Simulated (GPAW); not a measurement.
GaSn3 in GPAW: the effect of strain

GaSn3:

```
Sn Ga
1.0
    -2.24968    2.24968    4.91073
     2.24968   -2.24968    4.91073
     2.24968    2.24968   -4.91073
Sn Ga
3 1
Cartesian
  0.0000 0.0000 4.9107
  2.2497 0.0000 2.4554
  0.0000 2.2497 2.4554
  0.0000 0.0000 0.0000
```

The cell comes from a database or a generator and needn't be the stable form of this composition.

The cell isn't the ideal one: strain = -0.01.

Alike in all runs:

```yaml
Program: GPAW 26.7.0
Task: single point
Functional: PBE
Potentials_or_basis: GPAW PAW data sets (gpaw-data 1.2.1)
Cutoff: 600 eV
Basis: pw
k_mesh: 6 × 6 × 6
Occupations: fermi-dirac, width 0.05 eV
Spin: no spin polarisation
Maxiter: 150
```

One run gave: pressure 6.5 GPa. Which strain did it use?
A. -0.01
B. -0.02
C. -0.04

C.

```csv
strain,pressure (GPa)
-0.01,2.4
-0.04,6.5
-0.02,3.7
```

Caveats: the density grid can change from cell to cell, which puts small steps into energies and stress.

Run times: 3 timed runs behind this (PBE single point; inputs of 4 atoms) took 99 s to 2 min of wall time each, on one thread of Arm Neoverse V1 or Arm Neoverse V2. The hosts were shared, so the times are rough.
